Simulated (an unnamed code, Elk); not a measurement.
Where the states of TePb lie

```
Te Pb
1.0
     0.00000    3.22700    3.22700
     3.22700    0.00000    3.22700
     3.22700    3.22700    0.00000
Te Pb
1 1
Cartesian
  3.2270 3.2270 3.2270
  0.0000 0.0000 0.0000
```

The cell is COD entry 9008696, as deposited and not checked against the literature; nothing was relaxed.

Spin–orbit coupling is left out, though it moves levels of the heavy atoms by tenths of an eV or more.

These are results of DFT, PBE, all-electron APW+lo, Dirac cores, scalar-relativistic bands (Elk 11.2.3 with local patches), not measurements.

Numerical set-up: a Γ-centred 8×8×8 k mesh, Fermi–Dirac smearing of 0.0272 eV, R·Kmax = 8 on the mean sphere radius, lmax = 10, no spin polarisation; the unnamed code's LAPW agrees with Elk's plain run of this crystal within 0.15 eV in the gap (where the two part, Elk's levels and gaps are left out).

States per eV and cell, averaged over 0.4 eV, from -8.6 to 5.8 eV, with energies (bin centres) from the valence-band top; empty bins are left out. The partial columns, the largest 3 alone, are parts inside the muffin-tin spheres by angular momentum, or the part between the spheres (interstitial), summed over atoms of an element.

```json
{"E (eV)": "-8.5", "total": "0.38", "interstitial": "0.10", "Te p": "0.02", "Pb p": "0.00"}
{"E (eV)": "-8.1", "total": "1.69", "interstitial": "0.44", "Te p": "0.08", "Pb p": "0.00"}
{"E (eV)": "-7.8", "total": "1.57", "interstitial": "0.38", "Te p": "0.06", "Pb p": "0.01"}
{"E (eV)": "-7.4", "total": "0.83", "interstitial": "0.18", "Te p": "0.03", "Pb p": "0.00"}
{"E (eV)": "-7.0", "total": "0.37", "interstitial": "0.07", "Te p": "0.02", "Pb p": "0.00"}
{"E (eV)": "-6.6", "total": "0.21", "interstitial": "0.04", "Te p": "0.01", "Pb p": "0.00"}
{"E (eV)": "-6.2", "total": "0.11", "interstitial": "0.02", "Te p": "0.00", "Pb p": "0.00"}
{"E (eV)": "-5.8", "total": "0.03", "interstitial": "0.00", "Te p": "0.00", "Pb p": "0.00"}
{"E (eV)": "-4.7", "total": "0.01", "interstitial": "0.00", "Te p": "0.00", "Pb p": "0.00"}
{"E (eV)": "-4.3", "total": "0.21", "interstitial": "0.11", "Te p": "0.06", "Pb p": "0.03"}
{"E (eV)": "-3.9", "total": "0.64", "interstitial": "0.34", "Te p": "0.19", "Pb p": "0.10"}
{"E (eV)": "-3.5", "total": "0.87", "interstitial": "0.44", "Te p": "0.27", "Pb p": "0.13"}
{"E (eV)": "-3.1", "total": "1.21", "interstitial": "0.59", "Te p": "0.40", "Pb p": "0.18"}
{"E (eV)": "-2.8", "total": "1.72", "interstitial": "0.81", "Te p": "0.60", "Pb p": "0.25"}
{"E (eV)": "-2.4", "total": "1.87", "interstitial": "0.85", "Te p": "0.69", "Pb p": "0.26"}
{"E (eV)": "-2.0", "total": "1.99", "interstitial": "0.87", "Te p": "0.79", "Pb p": "0.25"}
{"E (eV)": "-1.6", "total": "2.02", "interstitial": "0.84", "Te p": "0.87", "Pb p": "0.21"}
{"E (eV)": "-1.2", "total": "1.90", "interstitial": "0.76", "Te p": "0.85", "Pb p": "0.15"}
{"E (eV)": "-0.8", "total": "2.01", "interstitial": "0.77", "Te p": "0.86", "Pb p": "0.13"}
{"E (eV)": "-0.4", "total": "1.09", "interstitial": "0.40", "Te p": "0.46", "Pb p": "0.06"}
{"E (eV)": "-0.1", "total": "0.05", "interstitial": "0.02", "Te p": "0.02", "Pb p": "0.00"}
{"E (eV)": "1.1", "total": "0.15", "interstitial": "0.07", "Te p": "0.01", "Pb p": "0.04"}
{"E (eV)": "1.5", "total": "1.08", "interstitial": "0.50", "Te p": "0.09", "Pb p": "0.37"}
{"E (eV)": "1.9", "total": "1.87", "interstitial": "0.83", "Te p": "0.16", "Pb p": "0.69"}
{"E (eV)": "2.3", "total": "1.57", "interstitial": "0.68", "Te p": "0.18", "Pb p": "0.58"}
{"E (eV)": "2.6", "total": "1.42", "interstitial": "0.60", "Te p": "0.20", "Pb p": "0.49"}
{"E (eV)": "3.0", "total": "1.54", "interstitial": "0.66", "Te p": "0.26", "Pb p": "0.48"}
{"E (eV)": "3.4", "total": "1.70", "interstitial": "0.79", "Te p": "0.29", "Pb p": "0.46"}
{"E (eV)": "3.8", "total": "1.68", "interstitial": "0.77", "Te p": "0.32", "Pb p": "0.44"}
{"E (eV)": "4.2", "total": "1.59", "interstitial": "0.73", "Te p": "0.35", "Pb p": "0.37"}
{"E (eV)": "4.6", "total": "1.34", "interstitial": "0.58", "Te p": "0.33", "Pb p": "0.33"}
{"E (eV)": "5.0", "total": "1.42", "interstitial": "0.64", "Te p": "0.31", "Pb p": "0.34"}
{"E (eV)": "5.3", "total": "1.37", "interstitial": "0.72", "Te p": "0.22", "Pb p": "0.29"}
{"E (eV)": "5.7", "total": "1.16", "interstitial": "0.67", "Te p": "0.13", "Pb p": "0.22"}
```

(1) Which of the resolved shells contributes most in the top eV of the valence band?

Results:

(1) Te p, with 43 % of all states there; Pb s follows with 10 %.

Wall times with 2 atoms in the input: unnamed code, 31 s on one thread of Intel Xeon Platinum 8259CL (Skylake/Cascade Lake). The unnamed code was a development build.
